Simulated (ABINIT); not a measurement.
# TaSe2 (P-3m1) in ABINIT: further runs, part 2 of 2

ABINIT 10.8.3 (patched build). Earlier steps stand in the parts before.

### 4 Band structure, SOGGA

run.abi

```
# Datasets: ground state, then fixed potential
ndtset 2

# Pseudopotentials
pp_dirpath "./"
pseudos "Ta.GGA_PBE-JTH.xml, Se.GGA_PBE-JTH.xml"

# Structure
acell 3*1.0
rprim
     6.6326508515     0.0000000000     0.0000000000
    -3.3163254259     5.7440441319     0.0000000000
     0.0000000000     0.0000000000    12.4714343589
ntypat 2
znucl 73 34
natom 3
typat 1 2 2
xcart
     0.0000000000     0.0000000000     0.0000000000
    -0.0000000002     2.0264115021     1.6275090555
     1.7549238394     1.0132057509     4.9720897945 Angstrom

# Plane-wave basis
ecut 19.0
pawecutdg 38.0

# Exchange and correlation
ixc -150130

# Bands and occupations
occopt 3
tsmear 0.05 eV

# SCF cycle
nstep 100

# Output
iomode 3
prtwf 0
prteig 0
prtebands 0
prtden1 1

# Dataset 1
kptopt1 1
ngkpt1 9 9 4
nshiftk1 1
shiftk1 0.0 0.0 0.0
nband1 17
tolvrs1 1.0e-9

# Dataset 2: bands along G-M-K-G-A-L-H-A
iscf2 -2
getden2 1
nband2 23
nbdbuf2 4
tolwfr2 1.0e-11
kptopt2 -7
ndivsm2 5
prteig2 1
kptbounds2
     0.0000000000     0.0000000000     0.0000000000
     0.5000000000     0.0000000000     0.0000000000
     0.3333333333     0.3333333333     0.0000000000
     0.0000000000     0.0000000000     0.0000000000
     0.0000000000     0.0000000000     0.5000000000
     0.5000000000     0.0000000000     0.5000000000
     0.3333333333     0.3333333333     0.5000000000
     0.0000000000     0.0000000000     0.5000000000
```

Run with:

```bash
$ abinit run.abi > log 2>&1
```

It converged, with:

```yaml
Free_energy: -2127.2437 eV
Pressure: -3.6 GPa
Largest_force: 0.006 eV/Å
Band_gap_on_the_k_mesh: none (metal or under the smearing width)
Valence_electrons_inside_the_program's_atomic_spheres: Ta 10.47; Se 3.98
```

Forces on the atoms (eV/Å):
```
Ta   0.000  0.000  0.000
Se   0.000  0.000 -0.006
Se   0.000  0.000  0.006
```

Stress tensor (GPa, compression positive):
```
-4.69  0.00  0.00
 0.00 -4.69  0.00
 0.00  0.00 -1.31
```

Levels at the corners of the path, in eV from the Fermi level:
```
point  band 9  band 10  band 11  band 12  band 13  band 14  band 15  band 16
    Γ   -3.21    -1.29    -0.10    -0.10    -0.06     0.16     0.16     3.92
    M   -3.98    -3.28    -3.05    -1.65    -0.88     2.13     2.62     3.63
    K   -4.88    -3.40    -3.40    -3.11     1.23     1.80     1.80     3.59
    Γ   -3.21    -1.29    -0.10    -0.10    -0.06     0.16     0.16     3.92
    A   -3.19    -3.19    -0.19    -0.19     0.15     0.15     0.70     4.15
    L   -3.95    -3.37    -2.17    -1.46    -1.18     2.13     2.61     4.04
    H   -4.95    -3.49    -3.21    -3.21     1.26     1.26     1.26     4.49
    A   -3.19    -3.19    -0.19    -0.19     0.15     0.15     0.70     4.15
```

Caveat: the PAW data sets were made with another functional, which shifts forces and pressure a little; spin-orbit coupling is left out, which moves the levels of the heavy elements.

### 5 Band structure, PBE

run.abi

```
ndtset 2

pp_dirpath "./"
pseudos "Ta.GGA_PBE-JTH.xml, Se.GGA_PBE-JTH.xml"

acell 3*1.0 Angstrom
rprim
     3.5098476785     0.0000000000     0.0000000000
    -1.7549238393     3.0396172530     0.0000000000
     0.0000000000     0.0000000000     6.5995988500
ntypat 2
znucl 73 34
natom 3
typat 1 2 2
xred
     0.0000000000     0.0000000000     0.0000000000
     0.3333333333     0.6666666667     0.2466072700
     0.6666666667     0.3333333333     0.7533927300

ecut 19.0
pawecutdg 38.0

ixc 11

occopt 3
tsmear 0.05 eV

nstep 100

iomode 3
prtwf 0
prteig 0
prtebands 0
enunit 1
prtden1 1
prtvha1 1
prtvclmb1 1
prtpot1 1

kptopt1 1
ngkpt1 9 9 4
nshiftk1 1
shiftk1 0.0 0.0 0.0
nband1 17
tolvrs1 1.0e-9

iscf2 -2
getden2 1
nband2 23
nbdbuf2 4
tolwfr2 1.0e-11
kptopt2 -7
ndivsm2 8
prteig2 1
kptbounds2
     0.0000000000     0.0000000000     0.0000000000
     0.5000000000     0.0000000000     0.0000000000
     0.3333333333     0.3333333333     0.0000000000
     0.0000000000     0.0000000000     0.0000000000
     0.0000000000     0.0000000000     0.5000000000
     0.5000000000     0.0000000000     0.5000000000
     0.3333333333     0.3333333333     0.5000000000
     0.0000000000     0.0000000000     0.5000000000
```

Run with:

```bash
$ abinit run.abi > log 2>&1
```

Hardware: 1 thread of Intel Xeon at 2.70GHz, shared host.

Results (log left out):

- Free energy: -2128.3434 eV
- Pressure: 1.3 GPa
- Largest force: 0.299 eV/Å
- Band gap on the k mesh: none (metal or under the smearing width)
- Valence electrons inside the program's atomic spheres: Ta 10.47; Se 4.00

Forces in eV/Å, atoms in the order of the input:
```
Ta   0.000  0.000  0.000
Se   0.000  0.000  0.299
Se   0.000  0.000 -0.299
```

Stress tensor (GPa, compression positive):
```
0.59 0.00 0.00
0.00 0.59 0.00
0.00 0.00 2.63
```

Levels at the corners of the path, in eV from the Fermi level:
```csv
point,band 10,band 11,band 12,band 13,band 14,band 15
Γ,-1.33,-0.15,-0.15,-0.04,0.16,0.16
M,-3.31,-3.05,-1.67,-0.87,2.10,2.59
K,-3.41,-3.41,-3.11,1.24,1.78,1.78
Γ,-1.33,-0.15,-0.15,-0.04,0.16,0.16
A,-3.19,-0.24,-0.24,0.15,0.15,0.70
L,-3.39,-2.19,-1.49,-1.16,2.10,2.59
H,-3.48,-3.24,-3.24,1.26,1.26,1.26
A,-3.19,-0.24,-0.24,0.15,0.15,0.70
```

Caveat: spin-orbit coupling is left out, which moves the levels of the heavy elements; this functional lacks dispersion, which binds the layers, so the pressure and a relaxed spacing across them are unreliable.

### 6 Equation of state, LDA

run.abi

```
# Datasets: one volume each
ndtset 7
getwfk -1
scalecart1 3*0.9795861087
scalecart2 3*0.9864848297
scalecart3 3*0.9932883884
scalecart4 3*1.0000000000
scalecart5 3*1.0066227096
scalecart6 3*1.0131594038
scalecart7 3*1.0196128224

# Pseudopotentials
pp_dirpath "./"
pseudos "Ta.LDA_PW-JTH.xml, Se.LDA_PW-JTH.xml"

# Structure
acell 3.5098476785 3.5098476785 6.59959885 Angstrom
rprim
     1.0000000000     0.0000000000     0.0000000000
    -0.5000000000     0.8660254038     0.0000000000
     0.0000000000     0.0000000000     1.0000000000
ntypat 2
znucl 73 34
natom 3
typat 1 2 2
xred
     0.0000000000     0.0000000000     0.0000000000
     0.3333333333     0.6666666667     0.2466072700
     0.6666666667     0.3333333333     0.7533927300

# Plane-wave basis
ecut 10.0
pawecutdg 20.0

# k points
kptopt 1
ngkpt 9 9 4
nshiftk 1
shiftk 0.0 0.0 0.0

# Exchange and correlation
ixc 7

# Bands and occupations
nband 17
occopt 3
tsmear 0.05 eV

# SCF cycle
nstep 100
tolvrs 1.0e-9

# Output
iomode 3
prtwf 1
prtden 0
prteig 0
prtebands 0
enunit 1
```

Potentials or basis: JTH PAW LDA v2.0.

Run with:

```bash
$ abinit run.abi > log 2>&1
```

Hardware: 1 thread of Intel Xeon at 2.70GHz, shared host.

The run converged. Its results:

- Equilibrium volume: 22.35 Å³/atom (rough: see the caveat)
- Bulk modulus at fixed shape and positions: 114 GPa (rough)

Energy against volume, from the lowest point:
```csv
volume (Å³/atom),energy (meV/atom)
22.061,0.92
22.531,0.00
23.000,5.95
23.469,17.74
23.939,35.12
24.408,57.49
24.878,84.07
```

Caveat: the cutoff is too short for stress, so the log's stress isn't used; pressures at fixed basis lie under the slope of the energies; the cell was scaled at fixed shape and fractional positions, which overstates the stiffness of a crystal with free parameters, most of all of layers and chains; the fit is rough or its minimum lies at the end of the range. The run has no spin-orbit coupling, so splittings on Ta are missing.

### 7 Overview

```csv
task,level,potentials or basis,cutoff (eV),fine-grid cutoff,gap on the mesh (eV),pressure (GPa),largest force (eV/Å)
band structure,rPW86PBE,JTH PAW PBE v2.0,517,1034.03 eV,none,5.8,0.73
band structure,HCTH407,JTH PAW PBE v2.0,517,1034.03 eV,none,0.9,0.24
band structure,SOGGA,JTH PAW PBE v2.0,517,1034.03 eV,none,-3.6,0.01
band structure,PBE,JTH PAW PBE v2.0,517,1034.03 eV,none,1.3,0.30
equation of state,LDA,JTH PAW LDA v2.0,272,544.228 eV,-,-,-
```

Alike in all rows: no spin polarisation; cell as given; k mesh 9 × 9 × 4; smearing fermi-dirac 0.05 eV.

Caveats: spin-orbit coupling is left out, which moves the levels of the heavy elements (some runs); the PAW data sets were made with another functional, which shifts forces and pressure a little (some runs); this functional lacks dispersion, which binds the layers, so the pressure and a relaxed spacing across them are unreliable (some runs); pressures at fixed basis lie under the slope of the energies (some runs); the cell was scaled at fixed shape and fractional positions, which overstates the stiffness of a crystal with free parameters, most of all of layers and chains (some runs); the fit is rough or its minimum lies at the end of the range (some runs).

Absolute energies hang on the potentials; compare differences alone.
